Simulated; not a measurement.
The system is TiSi.

```xyz
2
Lattice="3.7989 0.0000 0.0000 0.0000 1.8067 2.1395 0.0000 -1.8067 2.1395" Properties=species:S:1:pos:R:3 pbc="T T T"
Ti    0.0000    0.0000    0.1919
Si    1.8995    0.0000    2.3819
```

The cell comes from a database or a generator and needn't be the stable form of this composition.

| Quantity | Value |
| --- | --- |
| Program | unnamed code |
| Task | relaxation of cell and atoms |
| Functional | PBE0 |
| Potentials or basis | built-in PAW |
| Cutoff | 420 eV (not typed: the program's choice for these potentials) |
| k mesh | 4 × 5 × 5 |
| Occupations | fermi-dirac, width 0.05 eV |
| Spin | no spin polarisation |

At the start: volume 14.68 Å³/atom.

Task: Where does the relaxation end?

Result: It ends after 7 steps and the volume is 14.54 Å³/atom (-1.0 %); space group Cmmm (No. 65, to 0.05 Å).

Step by step:
```csv
step,energy change (eV),largest force (eV/Å),volume (Å³)
1,0.0000,0.0456,29.37
2,-0.0341,0.0557,29.13
3,-0.0350,0.0371,29.07
4,-0.0355,0.0078,29.07
5,-0.0356,0.0006,29.09
6,-0.0356,0.0001,29.09
7,-0.0355,0.0000,29.09
```

Final structure:
```yaml
crystal:
  lattice:
    - [3.69890, 0.00000, 0.00000]
    - [0.00000, 1.78665, 2.20056]
    - [0.00000, -1.78665, 2.20056]
  atoms:
    - { symbol: Ti, position: [0.00000, 0.05075, 0.05075] }
    - { symbol: Si, position: [0.50000, 0.55075, 0.55075] }
```

Caveat: the k mesh is coarse (spacing up to 0.46 Å⁻¹), so the values aren't converged, least of all with exact exchange; the plane-wave basis is chosen anew once the cell has moved, so the energies of steps on either side of that aren't comparable; the PAW data sets come from PBE, with cores solved anew for the run's functional, which leaves a small shift of forces and pressure.

Time and hardware: the PBE0 cell relaxation behind this (2 atoms in its input) needed 42 s on one NVIDIA H100 GPU, with 2 threads of AMD EPYC 7R13 (Zen 3). The host was shared, so the time is rough. The program was a development build.
